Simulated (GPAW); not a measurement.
PdAu3:

```
CELL_PARAMETERS angstrom
4.07108 0.00000 0.00000
0.00000 4.07108 0.00000
0.00000 0.00000 4.07108
ATOMIC_POSITIONS crystal
Au 0.50000 0.50000 0.00000
Au 0.50000 0.00000 0.50000
Au 0.00000 0.50000 0.50000
Pd 0.00000 0.00000 0.00000
```

The cell comes from a database or a generator and needn't be the stable form of this composition.

Base run:

* Program: GPAW 26.7.0
* Functional: PBEsol
* Potentials or basis: PAW data sets generated in the run's folder for this functional
* Cutoff: 600 eV
* Basis: pw
* k mesh: 7 × 7 × 7
* Occupations: fermi-dirac, width 0.05 eV
* Spin: no spin polarisation

Its results: pressure -2.9 GPa.

Problem. The run is repeated on the same cell with these changes: functional from PBEsol to LDA; potentials or basis from PAW data sets generated in the run's folder for this functional to the program's PAW data sets (release 1.2.1) made for this functional. What comes out?

Solution. Pressure -7.4 GPa.

Caveats: with these Cu and Au data sets, volumes or pressures lay over 1.5 % or 2 GPa off other programs in two to four cells of ten.

Wall-clock times with 4 atoms in the input: LDA band structure, 2.6 min; PBEsol band structure, 2.7 min. They ran on one thread of Arm Neoverse V2. This isn't a like-for-like benchmark. The hosts were shared with other jobs.
